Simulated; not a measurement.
## ZnNi3N (Pm-3m)

Computed with an electronic-structure code, DFT PBE, scalar-relativistic, plane waves, PAW.

Settings: cutoff 420 eV, Γ-centred mesh 10×10×10 on the computed 5-atom cell, Gaussian smearing of 0.10 eV; no spin polarisation.

The structure is relaxed at this level of theory with its symmetry kept. Whether it is the stable form of this composition wasn't checked.

```yaml
crystal:
  lattice:
    - [3.76506, 0.00000, 0.00000]
    - [0.00000, 3.76506, 0.00000]
    - [0.00000, 0.00000, 3.76506]
  atoms:
    - { symbol: Zn, position: [0.00000, 0.00000, 0.00000] }
    - { symbol: Ni, position: [0.00000, 0.50000, 0.50000] }
    - { symbol: Ni, position: [0.50000, 0.50000, 0.00000] }
    - { symbol: Ni, position: [0.50000, 0.00000, 0.50000] }
    - { symbol: N, position: [0.50000, 0.50000, 0.50000] }
```

Formation energy from the elements' standard states (uncorrected)?

-0.133 eV/atom.

Density of states at the Fermi level?

2.69 states/eV per cell.

Löwdin character within 0.5 eV of the Fermi level?

Ni 3d 77 %, N 2p 13 %.

Bader charges (e)?

Zn (1 in the cell) 0.28, Ni (3 in the cell) 0.30, N (1 in the cell) -1.19.

A ferromagnetic start lost its moments in a first run, so spin was left out; other magnetic orders weren't tried.

Cost: 1 run of about 1.2 core-minutes, on Arm Neoverse V1 (shared hosts).